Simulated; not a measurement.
# ZnCdGa4S8: gradients and densities at the nuclei, part 3 of 3

Aim: the electric field gradients, contact densities and, where there is spin, contact fields at the nuclei of ZnCdGa4S8, and how far they depend on positions and on the level of theory. The cell is a computed entry of the Materials Project. Planned: a single point, then r2SCAN, then PBE, crystal datasets.

DFT, PBE, plane-wave PAW, default files, scalar-relativistic, as far as a step names no other. The steps go on from the part before.

## (4) All-electron datasets made for the crystal

File input.yaml:

```yaml
crystal:
  lattice:
    - [5.510507, 0.0, 0.0]
    - [0.0, 5.510507, 0.0]
    - [0.0, 0.0, 10.4121]
  atoms:
    - { symbol: Zn, position: [0.5, 0.5, 0.5] }
    - { symbol: Cd, position: [0.0, 0.0, 0.0] }
    - { symbol: Ga, position: [0.5, 0.5, 0.0] }
    - { symbol: Ga, position: [0.0, 0.0, 0.5] }
    - { symbol: Ga, position: [0.0, 0.5, 0.253584] }
    - { symbol: Ga, position: [0.5, 0.0, 0.746416] }
    - { symbol: S, position: [0.243735, 0.755095, 0.372549] }
    - { symbol: S, position: [0.732934, 0.268823, 0.862416] }
    - { symbol: S, position: [0.756265, 0.244905, 0.372549] }
    - { symbol: S, position: [0.267066, 0.731177, 0.862416] }
    - { symbol: S, position: [0.731177, 0.732934, 0.137584] }
    - { symbol: S, position: [0.244905, 0.243735, 0.627451] }
    - { symbol: S, position: [0.268823, 0.267066, 0.137584] }
    - { symbol: S, position: [0.755095, 0.756265, 0.627451] }
kpoints:
  mp_grid: { grid: [5, 5, 3] }
scf:
  occupations: { method: fermi_dirac, width: 0.02 }
hamiltonian:
  xc: pbe
  pseudopotentials: { kind: all_electron, datasets: crystal }
output:
  forces: true
  stress: true
  populations: false
  efg:
    quadrupole_moments_barn: { Zn: 0.122, Ga: 0.107, S: -0.0694 }
    contact_densities: true
```

The run is started by

```console
> dft run input.yaml --threads 1 --pin off --max-ram 2560MiB --backend cpu --events-out ev --progress --plain --runs-dir out
```

Standard output:

```text
Warning: RAYON_NUM_THREADS=1 ignored (pool sized by the plan → 1); use --threads N
hamiltonian.pseudopotentials.datasets: crystal makes datasets for this crystal and solves the spheres of its atoms anew in each pass: cutoff 280.0 eV, the density's 1120.0 eV; recipe 106248c8d8c5.33, for an error of 0.50 meV an atom under PBE, 7.0 meV for the cell; an energy difference from a run of another recipe may be off by several times the error for the cell, under r2SCAN by more, where some 0.1 meV an atom stays at smaller errors; S in spheres of 1.042 Å, 6 of its electrons in bands; Zn in spheres of 1.349 Å, 12 of its electrons in bands; Ga in spheres of 1.259 Å, 13 of its electrons in bands; Cd in spheres of 1.376 Å, 12 of its electrons in bands
Cd: output.efg is read without spin–orbit coupling, which moves field gradients at and beside such atoms by some per cent and up to a factor of two; PAW files take it under magnetization.noncollinear and magnetization.spin_orbit
Engine: dft, aarch64-unknown-linux-gnu
Pseudopotentials: kind: all_electron
Pseudopotential: Zn, paw, valence charge 12, recommended cutoff 280 eV (normal), crystal/all_electron/pbe/scalar/gaussian/Zn, Koelling and Harmon's equation, gaussian nucleus
Pseudopotential: Cd, paw, valence charge 12, recommended cutoff 280 eV (normal), crystal/all_electron/pbe/scalar/gaussian/Cd, Koelling and Harmon's equation, gaussian nucleus
Pseudopotential: Ga, paw, valence charge 13, recommended cutoff 280 eV (normal), crystal/all_electron/pbe/scalar/gaussian/Ga, Koelling and Harmon's equation, gaussian nucleus
Pseudopotential: S, paw, valence charge 6, recommended cutoff 280 eV (normal), crystal/all_electron/pbe/scalar/gaussian/S, Koelling and Harmon's equation, gaussian nucleus
Functional definition: PBE
  parameter kappa = 0.804
  parameter beta = 0.06672455060314922
  exchange = pbe_x(kappa = kappa, mu = beta*pi^2/3)
  correlation = pbe_c(beta = beta)
Crystal: 14 atoms, lattice volume = 316.171 Å³
Basis set: ecut = 280 eV, 3365 PW (Γ), exchange–correlation on 64×64×120 points (8 copies of the dense FFT grid, shifted against one another)
Bands: 76, of which v1, the nominal top of the filled ones, is band 62 counted from 1 (61 counted from 0)
Symmetry: 4 space group operations
Space group: P-4 (ITA 81), of the structure as read, at distance tolerance 6.8e-5 Å
k-points: 14 of 75 (time reversal used)
Non-local potential: Zn, projectors of the file, l = 0: 1, l = 1: 1, l = 2: 2
Non-local potential: Cd, projectors of the file, l = 0: 1, l = 1: 1, l = 2: 2
Non-local potential: Ga, projectors of the file, l = 0: 1, l = 1: 1, l = 2: 2
Non-local potential: S, projectors of the file, l = 0: 1, l = 1: 1, l = 2: 2
PAW form: soft (Blöchl's): semilocal exchange-correlation on the pseudo side does not see the compensation charge
PAW one-centre angular grid: Zn, 590 points (default); XC on its mesh's 1917 points in the sphere
PAW one-centre angular grid: Cd, 590 points (default); XC on its mesh's 1869 points in the sphere
PAW one-centre angular grid: Ga, 590 points (default); XC on its mesh's 1887 points in the sphere
PAW one-centre angular grid: S, 110 points (default); XC on its mesh's 1897 points in the sphere
Initial density: superposition of atomic densities (neutral atoms: chi_scale 0, normalization atom)
Initial wavefunctions: pseudopotential atomic-orbital guess
Functional: x = pbe(κ = 0.804, μ = 0.2195149727645171), c = pbe(β = 0.06672455060314922)
iter 1 solved again at ethr=7.69e-3 eV; its pass at ethr=1.00e-1 eV (dr2=9.53e0 eV) is discarded
SCF iter   1: F=—  HF=-499621.737184 eV  |F-HF|=—  |Δ(HF+E_count)|=         —  Δρ=4.11e-2  dr2=9.33e0  ethr=7.69e-3  ⟨swp⟩=2.9  Hψ=5289  notcnv=0
preconditioner: auto → Resta (q_TF=auto, 2.334 Å⁻¹)  ε∞=4.5  [insulator: Δε(μ)=2.515 eV  Ē_g=12.395 eV  σ=0.020 eV  W_gap=1.00  n_scr=58 (ndim 8)  ℏωp=23.3 eV  f_vac=0.001  D(μ)=0.00/eV (n_scr^D=0)  ε∞_Penn≈4.5]
SCF iter   2: F=—  HF=-499619.478507 eV  |F-HF|=—  |Δ(HF+E_count)|=    2.26e0  Δρ=1.96e-2  dr2=1.64e0  ethr=7.52e-3  ⟨swp⟩=3.1  Hψ=2338  notcnv=0  defer=2
iter 3 solved again at ethr=1.20e-4 eV; its pass at ethr=1.32e-3 eV (dr2=1.48e-1 eV) is discarded
SCF iter   3: F=—  HF=-499619.232780 eV  |F-HF|=—  |Δ(HF+E_count)|=   2.46e-1  Δρ=6.97e-3  dr2=1.48e-1  ethr=1.20e-4  ⟨swp⟩=3.2  Hψ=5205  notcnv=0  defer=4
SCF iter   4: F=—  HF=-499619.217092 eV  |F-HF|=—  |Δ(HF+E_count)|=   1.57e-2  Δρ=3.00e-3  dr2=2.87e-2  ethr=1.19e-4  ⟨swp⟩=5.0  Hψ=2630  notcnv=0  defer=9
SCF iter   5: F=—  HF=-499619.209042 eV  |F-HF|=—  |Δ(HF+E_count)|=   8.05e-3  Δρ=1.06e-3  dr2=4.81e-3  ethr=2.32e-5  ⟨swp⟩=4.9  Hψ=2448  notcnv=0  defer=9
SCF iter   6: F=—  HF=-499619.219761 eV  |F-HF|=—  |Δ(HF+E_count)|=   1.07e-2  Δρ=4.76e-4  dr2=1.09e-3  ethr=3.88e-6  ⟨swp⟩=3.5  Hψ=2533  notcnv=0  defer=7
SCF iter   7: F=—  HF=-499619.220679 eV  |F-HF|=—  |Δ(HF+E_count)|=   9.17e-4  Δρ=1.89e-4  dr2=1.60e-4  ethr=8.81e-7  ⟨swp⟩=3.9  Hψ=2688  notcnv=0  defer=10
SCF iter   8: F=—  HF=-499619.220965 eV  |F-HF|=—  |Δ(HF+E_count)|=   2.87e-4  Δρ=5.66e-5  dr2=1.68e-5  ethr=1.29e-7  ⟨swp⟩=3.4  Hψ=2424  notcnv=0  defer=6
SCF iter   9: F=—  HF=-499619.220999 eV  |F-HF|=—  |Δ(HF+E_count)|=   3.33e-5  Δρ=2.74e-5  dr2=2.35e-6  ethr=1.36e-8  ⟨swp⟩=3.4  Hψ=2827  notcnv=0  defer=5
SCF iter  10: F=—  HF=-499619.221000 eV  |F-HF|=—  |Δ(HF+E_count)|=   8.87e-7  Δρ=8.07e-6  dr2=2.52e-7  ethr=1.89e-9  ⟨swp⟩=3.4  Hψ=2589  notcnv=0  defer=5
SCF iter  11: F=-499619.221000 eV  HF=-499619.221000 eV  |F-HF|=1.02e-8  |Δ(HF+E_count)|=   3.50e-7  Δρ=1.86e-6  dr2=1.63e-8  ethr=2.03e-10  ⟨swp⟩=3.2  Hψ=2737  notcnv=0  defer=3
SCF 1 converged in 11 iterations: F = -499619.220988 eV  dr2 = 1.63e-8
  Residual-converged pass: ⟨swp⟩=3.0  Hψ=2135  notcnv=0  max |occ|·‖R‖ = 6.3e-6 eV (tolerance 6.7e-6 eV)  dr2=1.64e-8  dr2_onsite=2.24e-8  max |Δocc| = 0.0e0
SCF converged after 11 iterations
Free energy (F): -499619.220988 eV
Harris-Foulkes:  -499619.220988 eV  (|F-HF|=1.02e-8)
Internal energy: -499619.220988 eV  (E = F + TS)
E sigma→0 (E₀):  -499619.220988 eV
Past the cutoff: the bands carry plane waves up to 1.75 times it, of which those up to 1.5 times it add -0.000243 eV an atom, each by itself; the spheres take 0.000248 eV an atom off the energy for waves past 1.75 times it
By the cutoff:   a pressure is off by up to 0.006 GPa (1.2 times the spheres' own share and the shells' term, over an atom's volume, and 0.004 GPa: a bound that held against runs at twice the plane waves)
Past the cutoffs: a stress includes 0.0013 GPa for waves and charges beyond them, in addition to the slope of what the spheres take
In the spheres:  the bands' charges fall short by 2.0e-6 e at most (sound up to 1e-3)
Fermi energy:    7.133922 eV
--- Per-component energies (eV) ---
  E_band       = -240.999861
  E_kinetic    = 1321.660964
  E_local      = -9206.196587  (includes V_loc(G=0)·N_el)
  E_nonlocal   = -1120.757956
  E_hartree    = 4280.735718
  E_xc         = -786.695944
  E_vxc        = -993.486737  (∫ρ·V_xc dr)
  E_paw        = -509200.794587  (= ΣΔE_a)
  E_vpaw       = -21807.918324  (= ΣTr[D̂ρ^β])
  E_ewald      = -7911.397816
  E_smearing   = -0.000000  (= −TS)
  E_closure    = 23004.225219  (closes the sum)
  Σ components = -499619.220988   (vs F -499619.220988, Δ=0.00e0)
  The terms above E_closure are by the made datasets' own strengths, without shells solved beside the bands.
--- Forces (eV/Å), atoms counted from 1 ---
  atom   1  Zn    -0.00000000    -0.00000000     0.00000000
  atom   2  Cd    -0.00000000    -0.00000000     0.00000000
  atom   3  Ga    -0.00000000    -0.00000000     0.00000000
  atom   4  Ga    -0.00000000    -0.00000000     0.00000000
  atom   5  Ga     0.00000000    -0.00000000     0.03696644
  atom   6  Ga     0.00000000    -0.00000000    -0.03696644
  atom   7  S      0.01675710     0.04814481     0.01784470
  atom   8  S      0.05008236     0.03056595    -0.02200118
  atom   9  S     -0.01675710    -0.04814481     0.01784470
  atom  10  S     -0.05008236    -0.03056595    -0.02200118
  atom  11  S     -0.03056595     0.05008236     0.02200118
  atom  12  S     -0.04814481     0.01675710    -0.01784470
  atom  13  S      0.03056595    -0.05008236     0.02200118
  atom  14  S      0.04814481    -0.01675710    -0.01784470
  max |Σ_I F_I| component: 1.39e-17 eV/Å
--- Stress (GPa, compression-positive) ---
        0.182894      -0.000000       0.000000
        0.000000       0.182894      -0.000000
        0.000000      -0.000000       0.370997
  P = ⅓ Tr σ = 0.2456 GPa (2.456 kbar)
--- PAW observables at the nuclei: V_zz in 10²¹ V/m², potentials from the cell's mean, atoms counted from 1 ---
  atom   1  Zn V_zz =    +1.973988   η = 0.0000   by run symmetry: allowed   C_q = +5.8232 MHz
            electrostatic potential = -3940.377169 V   contact ρ = 166673.513522 e/Å³
  atom   2  Cd V_zz =    +2.301709   η = 0.0000   by run symmetry: allowed
            electrostatic potential = -7702.489506 V   contact ρ = 1035883.358211 e/Å³
  atom   3  Ga V_zz =    -1.435897   η = 0.0000   by run symmetry: allowed   C_q = -3.7150 MHz
            electrostatic potential = -4128.151308 V   contact ρ = 187478.275693 e/Å³
  atom   4  Ga V_zz =    +1.154323   η = 0.0000   by run symmetry: allowed   C_q = +2.9865 MHz
            electrostatic potential = -4128.132977 V   contact ρ = 187478.537033 e/Å³
  atom   5  Ga V_zz =    -0.859739   η = 0.5604   by run symmetry: allowed   C_q = -2.2244 MHz
            electrostatic potential = -4128.203389 V   contact ρ = 187478.287326 e/Å³
  atom   6  Ga V_zz =    -0.859739   η = 0.5604   by run symmetry: allowed   C_q = -2.2244 MHz
            electrostatic potential = -4128.203390 V   contact ρ = 187478.287335 e/Å³
  atom   7  S  V_zz =   -10.834883   η = 0.3762   by run symmetry: allowed   C_q = +18.1818 MHz
            electrostatic potential = -1631.934011 V   contact ρ = 19786.203459 e/Å³
  atom   8  S  V_zz =    -9.232027   η = 0.7428   by run symmetry: allowed   C_q = +15.4921 MHz
            electrostatic potential = -1631.961731 V   contact ρ = 19786.409942 e/Å³
  atom   9  S  V_zz =   -10.834883   η = 0.3762   by run symmetry: allowed   C_q = +18.1818 MHz
            electrostatic potential = -1631.934011 V   contact ρ = 19786.203459 e/Å³
  atom  10  S  V_zz =    -9.232027   η = 0.7428   by run symmetry: allowed   C_q = +15.4921 MHz
            electrostatic potential = -1631.961731 V   contact ρ = 19786.409942 e/Å³
  atom  11  S  V_zz =    -9.232027   η = 0.7428   by run symmetry: allowed   C_q = +15.4921 MHz
            electrostatic potential = -1631.961731 V   contact ρ = 19786.409941 e/Å³
  atom  12  S  V_zz =   -10.834883   η = 0.3762   by run symmetry: allowed   C_q = +18.1818 MHz
            electrostatic potential = -1631.934012 V   contact ρ = 19786.203459 e/Å³
  atom  13  S  V_zz =    -9.232027   η = 0.7428   by run symmetry: allowed   C_q = +15.4921 MHz
            electrostatic potential = -1631.961731 V   contact ρ = 19786.409941 e/Å³
  atom  14  S  V_zz =   -10.834883   η = 0.3762   by run symmetry: allowed   C_q = +18.1818 MHz
            electrostatic potential = -1631.934012 V   contact ρ = 19786.203459 e/Å³
```

Wall time 2.8 min (1 thread of Arm Neoverse V1, shared host); peak memory 1.7 GiB.

The run ends with gap on the mesh 2.15 eV, largest force 0.063 eV/Å, pressure 0.2 GPa.

Beside the values of step 2 (V_zz in 10²¹ V/m²):

```csv
site,atoms,"V_zz, PBE","V_zz, PBE, crystal datasets","η, PBE","η, PBE, crystal datasets"
Zn,1,1.95,1.97,0.00,0.00
Cd,2,2.29,2.30,0.00,0.00
Ga3,3,-1.41,-1.44,0.00,0.00
Ga4,4,1.15,1.15,0.00,0.00
Ga5,"5, 6",-0.84,-0.86,0.59,0.56
S7,"7, 9, 12, …",-10.86,-10.83,0.38,0.38
S8,"8, 10, 11, …",-9.25,-9.23,0.74,0.74
```

The sizes of the gradients above 0.15 moved by 0.5 % in the median, 2.2 % at the site that moves most (small gradients counted from 0.15; Ga5, -0.84 to -0.86). The cutoff follows the datasets, from 420 to 280 eV.

## (5) Simulated spectra, from step 2

⁷¹Ga (I = 3/2, Q = 107.0 mb) at 16.4 T, Larmor frequency 213.5 MHz. Second-order quadrupolar shifts of the central transition; chemical shifts are not computed, so all sites share one zero.

```csv
site,count,C_Q (MHz),η,ν_Q (MHz),δ_QIS (ppm)
Ga3,1,-3.64,0.00,1.82,-7.3
Ga4,1,2.97,0.00,1.49,-4.8
Ga5,2,-2.18,0.59,1.09,-2.9
```

⁷¹Ga central transition, under fast magic-angle spinning:

kHz, intensity and a bar:
```
     -4.0          0 
     -3.7          1 
     -3.3          1 
     -3.0          1 
     -2.7          2 
     -2.4         16 #####
     -2.1         13 ####
     -1.8         14 ####
     -1.5         33 ##########
     -1.1         41 ############
     -0.8         78 ########################
     -0.5        100 ##############################
     -0.2         38 ###########
      0.1          2 #
```

## (6) Outcome

What follows sums up all 3 parts.

| quantity | value |
| --- | --- |
| state (step 2) | gap on the mesh 2.14 eV, largest force 0.063 eV/Å, pressure 0.2 GPa |
| V_zz by site, step 2 (10²¹ V/m²) | Zn 1.95, Cd 2.29, Ga3 -1.41, Ga4 1.15, Ga5 -0.84, S7 -10.86, S8 -9.25 |
| largest C_Q in size, step 2 | 18.2 MHz, ³³S at S7 |
| step 3 (functional r2SCAN) against step 2 | 2.3 % in the median, 5 % at the site that moves most (small gradients counted from 0.15; Ga3, -1.41 to -1.48) |
| step 4 (all-electron datasets made for the crystal) against step 2 | 0.5 % in the median, 2.2 % at the site that moves most (small gradients counted from 0.15; Ga5, -0.84 to -0.86) |

Site S7 (2 Ga at 2.31–2.32 Å, 1 Zn at 2.39 Å) carries the largest gradient. Going from PBE to r2SCAN moves the gradients by up to 5 %. Between PBE and PBE, crystal datasets the gradients differ by up to 2.2 % at the worst site (0.5 % in the median). At 16.4 T the ⁷¹Ga line of the largest coupling listed spans about 3.3 kHz under magic-angle spinning and 8.1 kHz static, from the quadrupolar part alone (no shift anisotropy). The program warns that gradients near heavy atoms lack spin–orbit coupling.

The gaps are Kohn-Sham values of a semilocal functional, not quasiparticle or optical gaps. Such gaps usually fall short of the measured ones.
